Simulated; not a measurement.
A first try at a phonon calculation by finite displacements of BaTe, space group Fm-3m, using the DFT code, driven from Python.

Script `phonons_bate.py`:
```python
from pathlib import Path

import dft as az
import numpy as np


def main() -> None:
    vectors = np.array([
        [0.0, 3.41, 3.41],
        [3.41, 0.0, 3.41],
        [3.41, 3.41, 0.0],
    ])
    xtal = (
        az.Lattice.of(vectors)
        .atom("Ba", (0.0, 0.0, 0.0))
        .atom("Te", (0.5, 0.5, 0.5))
    )

    job = (
        xtal.calculation()
        .occupations("fixed")
        .functional(az.Functional.PBESOL)
        .basis(550)
        .kpoints(4, 4, 4)
        .phonons("fd", supercell=2, temperatures=(0, 500, 50), raman=True)
    )
    out = job.run(threads=1, backend="cpu", runs_dir="out")
    folder = Path(out.output_folder) / "results"
    ph = out.phonons

    for mode, w in enumerate(ph.gamma_omega_inv_cm, start=1):
        print(f"Gamma mode {mode:2d}: {w:8.1f} 1/cm  {w / 33.35641:7.3f} THz")
    print(f"{ph.n_members} displaced supercells, sum-rule residual {ph.asr_residual_pre_ev_ang2:.1e} eV/A^2")
    sums = ph.harmonic_sums
    print(f"zero-point energy {1000 * sums.zero_point_energy_ev:.2f} meV per cell")
    t, f_vib = np.asarray(sums.temperatures_k), np.asarray(sums.vibrational_free_energy_ev)
    for temperature, value in zip(t, f_vib):
        print(f"T = {temperature:6.0f} K   F_vib = {1000 * value:9.2f} meV per cell")


if __name__ == "__main__":
    main()
```

`python phonons_bate.py` gives:
```text
Traceback (most recent call last):
  File "phonons_bate.py", line 42, in <module>
    main()
    ~~~~^^
  File "phonons_bate.py", line 25, in main
    .phonons("fd", supercell=2, temperatures=(0, 500, 50), raman=True)
     ~~~~~~~^^^^^^^^^^^^^^^^^^^^^^^^^^^^^^^^^^^^^^^^^^^^^^^^^^^^^^^^^^
  ...
dft.errors.InputError: .phonons('fd', raman=…): raman= belongs to the method 'dfpt', not to 'fd'; write .phonons('dfpt', raman=…)  [phonons.raman]
```
(Library frames cut from the traceback.)

What is wrong, and how is it mended?

The fault: raman by displacements. Mended:

```diff
--- before
+++ after
@@ -24,3 +24,3 @@
         .kpoints(4, 4, 4)
-        .phonons("fd", supercell=2, temperatures=(0, 500, 50), raman=True)
+        .phonons("fd", supercell=2, temperatures=(0, 500, 50))
     )
```

After the fix:

`python phonons_bate.py` gives:
```text
Gamma mode  1:      0.0 1/cm    0.000 THz
Gamma mode  2:      0.0 1/cm    0.000 THz
Gamma mode  3:      0.0 1/cm    0.000 THz
Gamma mode  4:    102.4 1/cm    3.070 THz
Gamma mode  5:    102.4 1/cm    3.070 THz
Gamma mode  6:    102.4 1/cm    3.070 THz
2 displaced supercells, sum-rule residual 2.6e-04 eV/A^2
zero-point energy 31.66 meV per cell
T =      0 K   F_vib =     31.66 meV per cell
T =     50 K   F_vib =     28.42 meV per cell
T =    100 K   F_vib =     11.28 meV per cell
T =    150 K   F_vib =    -17.38 meV per cell
T =    200 K   F_vib =    -54.26 meV per cell
T =    250 K   F_vib =    -97.45 meV per cell
T =    300 K   F_vib =   -145.73 meV per cell
T =    350 K   F_vib =   -198.27 meV per cell
T =    400 K   F_vib =   -254.47 meV per cell
T =    450 K   F_vib =   -313.89 meV per cell
T =    500 K   F_vib =   -376.17 meV per cell
```

Reading the output:
- The cell isn't relaxed first, so the values belong to this volume.
- The k-point mesh is coarse, and energy and stress weren't tested for convergence.
- A negative frequency stands for an imaginary mode.
- No non-analytic term is added, so at the zone centre the longitudinal optical modes of a polar crystal aren't split off.
- The starting cell is as deposited in a crystallographic database; the results hold for this polymorph, which needn't be the stable one.
- The structure is taken as given and the supercell is small; imaginary modes can come from an unrelaxed or unstable start.
- Wall time of the script: 63 s on 1 thread of Arm Neoverse V2, on a shared host, peak memory 1.6 GiB.

(Lines on the test bed's own set-up are left out of the output.)
